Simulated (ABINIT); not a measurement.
# MgTe (F-43m) in ABINIT: further runs

The runs below take MgTe through projected density of states, band structure, with LDA-PZ, OLYP.

All numbers are computed with ABINIT 10.8.3 (patched build); they aren't measurements. Logs are shortened: lines on timing, memory, paths and dates and some standing lists are left out, and cuts for length are marked. The log counts tension as positive stress, the text compression.

## (1) The crystal as given

The structure is cubic, space group F-43m (No. 216). The conventional cell has a = 6.464 Å, b = 6.464 Å, c = 6.464 Å, α = 90.00°, β = 90.00°, γ = 90.00°. Te (site symmetry -43m) has 4 Mg at 2.80 Å as nearest neighbours. Around Mg (site symmetry -43m) lie 4 Te at 2.80 Å.

The cell comes from a database or a generator and needn't be the stable form of this composition.

## (2) Projected density of states, LDA-PZ (cell strained at random at fixed volume)

File run.abi:

```
ndtset 2

pp_dirpath "./"
pseudos "Te.upf, Mg.upf"

structure "poscar:POSCAR"
natom 2
chkprim 0
chksymtnons 0
tolsym 1.0e-6

ecut 42.0

chksymbreak 0

ixc 2

occopt 3
tsmear 0.00183747

nstep 100
iscf 2

iomode 3
prtwf 0
prteig 0
prtebands 0
prtden1 1

kptopt1 1
ngkpt1 4 4 4
nshiftk1 1
shiftk1 0.5 0.5 0.5
nband1 17
tolvrs1 1.0e-12

iscf2 -3
getden2 1
nband2 19
nbdbuf2 2
tolwfr2 1.0e-10
kptopt2 1
ngkpt2 6 6 6
nshiftk2 1
shiftk2 0.0 0.0 0.0
prtdos2 3
dosdeltae2 0.02 eV
natsph 2
iatsph 1 2
```

File POSCAR:

```
MgTe
1.0
    0.0300680000      3.2721380000      3.2602610000
    3.1555160000      0.0357940000      3.2545360000
    3.1996730000      3.3105700000     -0.0083640000
Te Mg
1 1
Direct
    0.2500000000      0.2500000000      0.2500000000  Te
    0.0000000000      0.0000000000      0.0000000000  Mg
```

Potentials or basis: PseudoDojo NC SR LDA v0.4.1 standard.

Command:

```sh
abinit run.abi > log 2>&1
```

run.abo:

```text
.Version 10.8.3 of ABINIT
 DATASET    1 : space group P1 (#  1); Bravais aP (primitive triclinic)
================================================================================
 Values of the parameters that define the memory need for DATASET  1.
     intxc =       0    ionmov =       0      iscf =       2    lmnmax =       6
     lnmax =       6     mgfft =      54  mpssoang =       3    mqgrid =    3001
     natom =       2  nloc_mem =       1    nspden =       1   nspinor =       1
    nsppol =       1      nsym =       1    n1xccc =    2501    ntypat =       2
    occopt =       3   xclevel =       1
       mpw =        5943          nfft =      145800          nkpt =          32
================================================================================
================================================================================

 DATASET    2 : space group P1 (#  1); Bravais aP (primitive triclinic)
================================================================================
 Values of the parameters that define the memory need for DATASET  2.
     intxc =       0    ionmov =       0      iscf =      -3    lmnmax =       6
     lnmax =       6     mgfft =      54  mpssoang =       3    mqgrid =    3001
     natom =       2  nloc_mem =       1    nspden =       1   nspinor =       1
    nsppol =       1      nsym =       1    n1xccc =    2501    ntypat =       2
    occopt =       3   xclevel =       1
       mpw =        5949          nfft =      145800          nkpt =         112
================================================================================
================================================================================

--------------------------------------------------------------------------------
------------- Echo of variables that govern the present computation ------------
--------------------------------------------------------------------------------
 -outvars: echo values of preprocessed input variables --------
            acell      1.0000000000E+00  1.0000000000E+00  1.0000000000E+00 Bohr
              amu      1.27600000E+02  2.43050000E+01
          chkprim           0
      chksymbreak           0
      chksymtnons           0
        dosdeltae1     0.00000000E+00 Hartree
        dosdeltae2     7.34986444E-04 Hartree
             ecut      4.20000000E+01 Hartree
           getden1          0
           getden2          1
           iatsph2       1    2
             iscf1          2
             iscf2         -3
                       outvar_i_n : Printing only first  50 k-points.
              ixc           2
           jdtset        1    2
                       outvar_i_n : Printing only first  50 k-points.
         kptrlatt1       4    0    0      0    4    0      0    0    4
         kptrlatt2       6    0    0      0    6    0      0    0    6
          kptrlen1     3.40086702E+01
          kptrlen2     5.10130053E+01
            natom           2
           natsph2       2
            nband1         17
            nband2         19
           nbdbuf1          0
           nbdbuf2          2
           ndtset           2
            ngfft          54      50      54
             nkpt1         32
             nkpt2        112
            nstep         100
             nsym           1
           ntypat           2
                       prtocc : prtvol=0, do not print more k-points.
           occopt           3
           prtdos1          0
           prtdos2          3
        prtebands           0
           prteig           0
            prtwf           0
            rprim      5.6820285154E-02  6.1834446662E+00  6.1610003890E+00
                       5.9630610259E+00  6.7640856951E-02  6.1501817069E+00
                       6.0465056625E+00  6.2560706206E+00 -1.5805669317E-02
           shiftk1     5.00000000E-01  5.00000000E-01  5.00000000E-01
           shiftk2     0.00000000E+00  0.00000000E+00  0.00000000E+00
          spgroup           1
           tolsym      1.00000000E-06
           tolvrs1     1.00000000E-12
           tolvrs2     0.00000000E+00
           tolwfr1     0.00000000E+00
           tolwfr2     1.00000000E-10
           tsmear      1.83747000E-03 Hartree
            typat      1  2
                       outvars : Printing only first  50 k-points.
           xangst      1.5963142500E+00  1.6546255000E+00  1.6266082500E+00
                       0.0000000000E+00  0.0000000000E+00  0.0000000000E+00
            xcart      3.0165967434E+00  3.1267890359E+00  3.0738441066E+00
                       0.0000000000E+00  0.0000000000E+00  0.0000000000E+00
             xred      2.5000000000E-01  2.5000000000E-01  2.5000000000E-01
                       0.0000000000E+00  0.0000000000E+00  0.0000000000E+00
            znucl       52.00000   12.00000

================================================================================
[... 8 lines left out ...]
--- !DatasetInfo
iteration_state: {dtset: 1, }
dimensions: {natom: 2, nkpt: 32, mband: 17, nsppol: 1, nspinor: 1, nspden: 1, mpw: 5943, }
cutoff_energies: {ecut:  42.0, pawecutdg:  -1.0, }
electrons: {nelect:   2.60000000E+01, charge:   0.00000000E+00, occopt:   3.00000000E+00, tsmear:   1.83747000E-03, }
meta: {optdriver: 0, ionmov: 0, optcell: 0, iscf: 2, paral_kgb: 0, }
...

 Exchange-correlation functional for the present dataset will be:
  LDA: Perdew-Zunger-Ceperley-Alder - ixc=2
  J.P.Perdew and A.Zunger, PRB 23, 5048 (1981)

 Real(R)+Recip(G) space primitive vectors, cartesian coordinates (Bohr,Bohr^-1):
 R(1)=  0.0568203  6.1834447  6.1610004  G(1)= -0.0844426  0.0818185  0.0809735
 R(2)=  5.9630610  0.0676409  6.1501817  G(2)=  0.0848032 -0.0817572  0.0812729
[... 132 lines left out ...]
kinetic             :  9.04861550537370E+01
hartree             :  5.51980296260418E+01
xc                  : -3.19399998677035E+01
Ewald energy        : -7.73186616409684E+01
psp_core            :  2.58999679079423E+00
local_psp           : -1.56015636870956E+02
non_local_psp       : -4.69614924100607E+01
internal            : -1.63961609319116E+02
'-kT*entropy'       :  2.06631707755494E-16
total_energy        : -1.63961609319116E+02
total_energy_eV     : -4.46162268069509E+03
band_energy         : -2.72260521175400E+01
...

 Cartesian components of stress tensor (hartree/bohr^3)
  sigma(1 1)=  4.17272768E-05  sigma(3 2)=  3.83532823E-06
  sigma(2 2)=  5.92017274E-05  sigma(3 1)=  7.09388882E-07
  sigma(3 3)=  5.77151279E-05  sigma(2 1)=  2.85996846E-05

-Cartesian components of stress tensor (GPa)         [Pressure= -1.5558E+00 GPa]
- sigma(1 1)=  1.22765887E+00  sigma(3 2)=  1.12839252E-01
- sigma(2 2)=  1.74177495E+00  sigma(3 1)=  2.08709415E-02
- sigma(3 3)=  1.69803769E+00  sigma(2 1)=  8.41431771E-01

================================================================================
== DATASET  2 ==================================================================

--- !DatasetInfo
iteration_state: {dtset: 2, }
dimensions: {natom: 2, nkpt: 112, mband: 19, nsppol: 1, nspinor: 1, nspden: 1, mpw: 5949, }
cutoff_energies: {ecut:  42.0, pawecutdg:  -1.0, }
electrons: {nelect:   2.60000000E+01, charge:   0.00000000E+00, occopt:   3.00000000E+00, tsmear:   1.83747000E-03, }
meta: {optdriver: 0, ionmov: 0, optcell: 0, iscf: -3, paral_kgb: 0, }
...

 mkfilename : getden/=0, take file _DEN from output of DATASET   1.

 Exchange-correlation functional for the present dataset will be:
  LDA: Perdew-Zunger-Ceperley-Alder - ixc=2
  J.P.Perdew and A.Zunger, PRB 23, 5048 (1981)

 Real(R)+Recip(G) space primitive vectors, cartesian coordinates (Bohr,Bohr^-1):
 R(1)=  0.0568203  6.1834447  6.1610004  G(1)= -0.0844426  0.0818185  0.0809735
 R(2)=  5.9630610  0.0676409  6.1501817  G(2)=  0.0848032 -0.0817572  0.0812729
 R(3)=  6.0465057  6.2560706 -0.0158057  G(3)=  0.0825454  0.0798600 -0.0809122
 Unit cell volume ucvol=  4.5565931E+02 bohr^3
 Angles (23,13,12)=  6.07829019E+01  5.91630397E+01  5.88796720E+01 degrees

 getcut: wavevector=  0.0000  0.0000  0.0000  ngfft=  54  50  54
         ecut(hartree)=     42.000   => boxcut(ratio)=   2.00096
--------------------------------------------------------------------------------

================================================================================

--- !BeginCycle
iteration_state: {dtset: 2, }
solver: {iscf: -3, nstep: 100, nline: 4, wfoptalg: 0, }
tolerances: {tolwfr: 1.00E-10, }
...

     iter   Etot(hartree)      deltaE(h)  residm     vres2
 Non-SCF case, kpt    1 (  0.00000  0.00000  0.00000), residuals and eigenvalues=
  4.64E-11  4.88E-11  2.68E-11  3.89E-11  4.72E-11  4.10E-11  4.64E-11  7.11E-11
  5.01E-11  8.62E-11  8.96E-12  4.84E-11  9.69E-12  7.94E-11  2.42E-11  8.01E-11
  9.54E-11  2.41E-05  9.97E-06
 -2.6809E+00 -1.4839E+00 -1.4837E+00 -1.4836E+00 -1.2348E+00 -1.2346E+00
 -1.2345E+00 -1.2344E+00 -1.2342E+00 -3.2409E-01  5.2002E-02  5.2803E-02
  5.6337E-02  1.3344E-01  2.4805E-01  2.5277E-01  2.5733E-01  3.6354E-01
  3.6796E-01
 prteigrs : prtvol=0 or 1, do not print more k-points.

--- !ResultsGS
iteration_state: {dtset: 2, }
comment   : Summary of ground state results
lattice_vectors:
- [  0.0568203,   6.1834447,   6.1610004, ]
- [  5.9630610,   0.0676409,   6.1501817, ]
- [  6.0465057,   6.2560706,  -0.0158057, ]
lattice_lengths: [   8.72904,    8.56665,    8.70051, ]
lattice_angles: [ 60.783,  59.163,  58.880, ] # degrees, (23, 13, 12)
lattice_volume:   4.5565931E+02
convergence: {deltae:  0.000E+00, res2:  0.000E+00, residm:  9.994E-11, diffor:  0.000E+00, }
etotal    :  -1.63961609E+02
entropy   :   0.00000000E+00
fermie    :   9.54891089E-02
cartesian_stress_tensor: null
pressure_GPa: null
xred      :
- [  2.5000E-01,   2.5000E-01,   2.5000E-01, Te]
- [  0.0000E+00,   0.0000E+00,   0.0000E+00, Mg]
cartesian_forces: null
force_length_stats: {min: null, max: null, mean: null, }
...

 Integrated electronic density in atomic spheres:
 ------------------------------------------------
 Atom  Sphere_radius  Integrated_density
    1        2.00000         12.01105511
    2        2.00000          8.28696740
================================================================================

 ----iterations are completed or convergence reached----

 Mean square residual over all n,k,spin=   49.472E-12; max=  99.938E-12
 reduced coordinates (array xred) for    2 atoms
       0.250000000000      0.250000000000      0.250000000000
       0.000000000000      0.000000000000      0.000000000000

 cartesian coordinates (angstrom) at end:
    1      1.59631425000000     1.65462550000000     1.62660825000000
    2      0.00000000000000     0.00000000000000     0.00000000000000
 length scales=  1.000000000000  1.000000000000  1.000000000000 bohr
              =  0.529177210544  0.529177210544  0.529177210544 angstroms
 Eigenvalues (hartree) for nkpt= 112  k points:
 kpt#   1, nband= 19, wtk=  0.00463, kpt=  0.0000  0.0000  0.0000 (reduced coord)
  -2.68094   -1.48386   -1.48365   -1.48361   -1.23478   -1.23458   -1.23454   -1.23437
  -1.23417   -0.32409    0.05200    0.05280    0.05634    0.13344    0.24805    0.25277
   0.25733    0.36354    0.36796
      occupation numbers for kpt#   1
   2.00000    2.00000    2.00000    2.00000    2.00000    2.00000    2.00000    2.00000
   2.00000    2.00000    2.00000    2.00000    2.00000    0.00000    0.00000    0.00000
   0.00000    0.00000    0.00000
 prteigrs : prtvol=0 or 1, do not print more k-points.

--- !EnergyTerms
iteration_state     : {dtset: 2, }
comment             : Components of total free energy in Hartree
kinetic             :  9.04863728931523E+01
hartree             :  5.51980296260418E+01
xc                  : -3.19399998677035E+01
Ewald energy        : -7.73186616409684E+01
psp_core            :  2.58999679079423E+00
local_psp           : -1.56015636870956E+02
non_local_psp       : -4.69612546336822E+01
internal            : -1.63961153703322E+02
'-kT*entropy'       : -8.46984028823208E-13
total_energy        : -1.63961153703323E+02
...

--- !EnergyTermsDC
iteration_state     : {dtset: 2, }
comment             : '"Double-counting" decomposition of free energy'
band_energy         : -2.72260262583296E+01
Ewald energy        : -7.73186616409684E+01
psp_core            :  2.58999679079423E+00
xc_dc               : -6.20068923597503E+01
internal            : -1.63961583468254E+02
'-kT*entropy'       : -8.46984028823208E-13
total_energy_dc     : -1.63961583468255E+02
...

== END DATASET(S) ==============================================================
================================================================================

 -outvars: echo values of variables after computation  --------
            acell      1.0000000000E+00  1.0000000000E+00  1.0000000000E+00 Bohr
           etotal1    -1.6396160932E+02
           etotal2    -1.6396160932E+02
            fcart1     2.3795462987E-05  3.7522684540E-04 -2.0135075822E-03
                      -2.3795462987E-05 -3.7522684540E-04  2.0135075822E-03
            rprim      5.6820285154E-02  6.1834446662E+00  6.1610003890E+00
                       5.9630610259E+00  6.7640856951E-02  6.1501817069E+00
                       6.0465056625E+00  6.2560706206E+00 -1.5805669317E-02
           strten1     4.1727276823E-05  5.9201727398E-05  5.7715127937E-05
                       3.8353282334E-06  7.0938888182E-07  2.8599684587E-05
           xangst      1.5963142500E+00  1.6546255000E+00  1.6266082500E+00
                       0.0000000000E+00  0.0000000000E+00  0.0000000000E+00
             xred      2.5000000000E-01  2.5000000000E-01  2.5000000000E-01
                       0.0000000000E+00  0.0000000000E+00  0.0000000000E+00
 Calculation completed.
```

Run time: 20 min. Hardware: 1 thread of Intel Xeon 6975P-C (Granite Rapids), shared host; peak memory 0.44 GiB.

What came out:

- Free energy: -4461.6227 eV
- Pressure: -1.6 GPa
- Largest force: 0.105 eV/Å
- Band gap on the k mesh: 2.86 eV, direct
- Valence electrons inside the program's atomic spheres: Te 12.01; Mg 8.29

Forces on the atoms (eV/Å):
```
Te   0.001  0.019 -0.104
Mg  -0.001 -0.019  0.104
```

Stress tensor (GPa, compression positive):
```
-1.23 -0.84 -0.02
-0.84 -1.74 -0.11
-0.02 -0.11 -1.70
```

States per cell in windows of 1 eV (zero at the valence-band top; states under -8 eV left out):
```csv
from (eV),total,Te1 p,Mg2 p,Mg2 s,Te1 s,Te1 d,Mg2 d
-8.0,0.00,0.00,0.00,0.00,0.00,0.00,0.00
-7.0,0.00,0.00,0.00,0.00,0.00,0.00,0.00
-6.0,0.00,0.00,0.00,0.00,0.00,0.00,0.00
-5.0,0.00,0.00,0.00,0.00,0.00,0.00,0.00
-4.0,0.04,0.01,0.00,0.00,0.00,0.00,0.00
-3.0,1.77,0.27,0.01,0.13,0.02,0.00,0.00
-2.0,1.85,0.38,0.05,0.02,0.01,0.00,0.01
-1.0,2.35,0.59,0.06,0.01,0.00,0.00,0.01
0.0,0.00,0.00,0.00,0.00,0.00,0.00,0.00
1.0,0.00,0.00,0.00,0.00,0.00,0.00,0.00
2.0,0.02,0.00,0.00,0.00,0.00,0.00,0.00
3.0,1.63,0.06,0.05,0.12,0.08,0.02,0.01
4.0,1.42,0.08,0.04,0.11,0.02,0.03,0.01
5.0,1.76,0.08,0.11,0.04,0.02,0.04,0.02
6.0,1.74,0.12,0.11,0.03,0.02,0.04,0.02
7.0,1.74,0.12,0.09,0.02,0.02,0.04,0.03
```

Caveat: spin-orbit coupling is left out, which moves the levels of the heavy elements. A k mesh can miss the band edges.

(Continued in part 2 of 2.)
